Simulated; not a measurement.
CoN (F-43m)

Level of theory: DFT PBE, scalar-relativistic, plane waves, PAW.

Cutoff 420 eV; k points 18×18×18 on the computed 2-atom cell (Γ-centred); Gaussian smearing, width 0.10 eV; no spin polarisation.

The structure is relaxed at this level of theory with its symmetry kept. Whether it is the stable form of this composition wasn't checked.

```xyz
2
Lattice="0.0000 2.1240 2.1240 2.1240 0.0000 2.1240 2.1240 2.1240 0.0000" Properties=species:S:1:pos:R:3 pbc="T T T"
Co    0.0000    0.0000    0.0000
N     1.0620    1.0620    1.0620
```

Q: Formation energy from the elements' standard states (uncorrected)?

A: +0.114 eV/atom.

Q: Density of states at the Fermi level?

A: 1.50 states/eV per cell.

Q: Löwdin character within 0.5 eV of the Fermi level?

A: Co 3d 68 %, N 2p 24 %.

Q: Bader charges (e)?

A: Co (1 in the cell) 1.01, N (1 in the cell) -1.01.

Spin polarisation was left out, and a magnetic state may lie lower.

A ferromagnetic start lost its moments in a first run, so spin was left out; other magnetic orders weren't tried.

Cost: 1 run of about 0.61 core-minutes, on Arm Neoverse V1 (shared hosts).